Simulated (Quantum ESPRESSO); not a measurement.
Input of a Quantum ESPRESSO 7.5 run:

Contents of pw.in:

```
&CONTROL
  calculation = 'scf'
  prefix = 'pwscf'
  outdir = './tmp'
  pseudo_dir = './pseudo'
  tprnfor = .true.
  tstress = .true.
  disk_io = 'low'
/
&SYSTEM
  ibrav = 0
  celldm(1) = 8
  nat = 3
  ntyp = 2
  ecutwfc = 88
  nbnd = 15
  input_dft = 'r2scan'
  occupations = 'smearing'
  smearing = 'fd'
  degauss = 0.00367493
  nosym = .true.
/
&ELECTRONS
  conv_thr = 1d-08
  electron_maxstep = 120
  mixing_beta = 0.5
/
ATOMIC_SPECIES
Sr    87.6200 Sr_ONCV_PBE-1.2.upf
C     12.0110 C_ONCV_PBE-1.2.upf
CELL_PARAMETERS alat
 -0.4859312621592   0.4859312621592   0.7991179349511
  0.4859312621592  -0.4859312621592   0.7991179349511
  0.4859312621592   0.4859312621592  -0.7991179349511
ATOMIC_POSITIONS crystal
Sr     0.0000000000    0.0000000000    0.0000000000
C      0.5880000000    0.5880000000    0.0000000000
C      0.4120000000    0.4120000000    0.0000000000
K_POINTS automatic
7 7 7 0 0 0
```

Contents of bands.in:

```
&CONTROL
  calculation = 'bands'
  prefix = 'pwscf'
  outdir = './tmp'
  pseudo_dir = './pseudo'
  disk_io = 'low'
  verbosity = 'high'
/
&SYSTEM
  ibrav = 0
  celldm(1) = 8
  nat = 3
  ntyp = 2
  ecutwfc = 88
  nbnd = 15
  input_dft = 'r2scan'
  occupations = 'smearing'
  smearing = 'fd'
  degauss = 0.00367493
  nosym = .true.
/
&ELECTRONS
  conv_thr = 1d-08
  electron_maxstep = 120
  mixing_beta = 0.5
  diago_full_acc = .true.
  startingwfc = 'random'
/
ATOMIC_SPECIES
Sr    87.6200 Sr_ONCV_PBE-1.2.upf
C     12.0110 C_ONCV_PBE-1.2.upf
CELL_PARAMETERS alat
 -0.4859312621592   0.4859312621592   0.7991179349511
  0.4859312621592  -0.4859312621592   0.7991179349511
  0.4859312621592   0.4859312621592  -0.7991179349511
ATOMIC_POSITIONS crystal
Sr     0.0000000000    0.0000000000    0.0000000000
C      0.5880000000    0.5880000000    0.0000000000
C      0.4120000000    0.4120000000    0.0000000000
K_POINTS crystal
60
 0.0000000000  0.0000000000  0.0000000000 1
 0.0000000000  0.0000000000  0.0625000000 1
 0.0000000000  0.0000000000  0.1250000000 1
 0.0000000000  0.0000000000  0.1875000000 1
 0.0000000000  0.0000000000  0.2500000000 1
 0.0000000000  0.0000000000  0.3125000000 1
 0.0000000000  0.0000000000  0.3750000000 1
 0.0000000000  0.0000000000  0.4375000000 1
 0.0000000000  0.0000000000  0.5000000000 1
-0.0924417021  0.0924417021  0.5000000000 1
-0.1848834041  0.1848834041  0.5000000000 1
-0.2374028368  0.2374028368  0.4474805674 1
-0.2899222694  0.2899222694  0.3949611347 1
-0.3424417021  0.3424417021  0.3424417021 1
-0.2996364893  0.2996364893  0.2996364893 1
-0.2568312765  0.2568312765  0.2568312765 1
-0.2140260638  0.2140260638  0.2140260638 1
-0.1712208510  0.1712208510  0.1712208510 1
-0.1284156383  0.1284156383  0.1284156383 1
-0.0856104255  0.0856104255  0.0856104255 1
-0.0428052128  0.0428052128  0.0428052128 1
 0.0000000000  0.0000000000  0.0000000000 1
 0.0714285714  0.0714285714 -0.0714285714 1
 0.1428571429  0.1428571429 -0.1428571429 1
 0.2142857143  0.2142857143 -0.2142857143 1
 0.2857142857  0.2857142857 -0.2857142857 1
 0.3571428571  0.3571428571 -0.3571428571 1
 0.4285714286  0.4285714286 -0.4285714286 1
 0.5000000000  0.5000000000 -0.5000000000 1
 0.4474805674  0.5525194326 -0.4474805674 1
 0.3949611347  0.6050388653 -0.3949611347 1
 0.3424417021  0.6575582979 -0.3424417021 1
 0.2568312765  0.6181687235 -0.2568312765 1
 0.1712208510  0.5787791490 -0.1712208510 1
 0.0856104255  0.5393895745 -0.0856104255 1
 0.0000000000  0.5000000000  0.0000000000 1
 0.0357142857  0.4642857143  0.0357142857 1
 0.0714285714  0.4285714286  0.0714285714 1
 0.1071428571  0.3928571429  0.1071428571 1
 0.1428571429  0.3571428571  0.1428571429 1
 0.1785714286  0.3214285714  0.1785714286 1
 0.2142857143  0.2857142857  0.2142857143 1
 0.2500000000  0.2500000000  0.2500000000 1
 0.3000000000  0.3000000000  0.1630233192 1
 0.3500000000  0.3500000000  0.0760466384 1
 0.4000000000  0.4000000000 -0.0109300425 1
 0.4500000000  0.4500000000 -0.0979067233 1
 0.5000000000  0.5000000000 -0.1848834041 1
 0.5000000000  0.5000000000 -0.2299000607 1
 0.5000000000  0.5000000000 -0.2749167172 1
 0.5000000000  0.5000000000 -0.3199333738 1
 0.5000000000  0.5000000000 -0.3649500303 1
 0.5000000000  0.5000000000 -0.4099666869 1
 0.5000000000  0.5000000000 -0.4549833434 1
 0.5000000000  0.5000000000 -0.5000000000 1
 0.0000000000  0.0000000000  0.5000000000 1
 0.0625000000  0.0625000000  0.4375000000 1
 0.1250000000  0.1250000000  0.3750000000 1
 0.1875000000  0.1875000000  0.3125000000 1
 0.2500000000  0.2500000000  0.2500000000 1
```

Potentials or basis: SG15 PBE 1.2.

Launch:

```sh
$ OMP_NUM_THREADS=1 mpirun -n 4 pw.x -nk 4 -in pw.in > pw.out
$ OMP_NUM_THREADS=1 mpirun -n 4 pw.x -nk 4 -in bands.in > bands.out
```

Problem. Estimate the pressure.

Solution. 5.6 GPa.

Problem. Predict the band gap on the k mesh.

Solution. 2.39 eV, indirect (least direct gap 3.16 eV).

Problem. What does it give for the band gap along the path?

Solution. 2.32 eV, indirect (least direct gap 3.06 eV).

Problem. Predict the largest force.

Solution. 5.737 eV/Å.

Stress tensor (GPa, compression positive):
```
-0.78  0.00  0.00
 0.00 -0.78  0.00
 0.00  0.00 18.27
```

Caveat: the potentials were made for another functional, which shifts forces and pressure. r2SCAN opens gaps a little over a GGA but as a rule still falls short of measured ones.

The r2SCAN band structure behind this (3 atoms in its input) needed 6.8 min of wall time on 4 MPI ranks of Arm Neoverse V2. The host was shared with other jobs, which can slow a run.
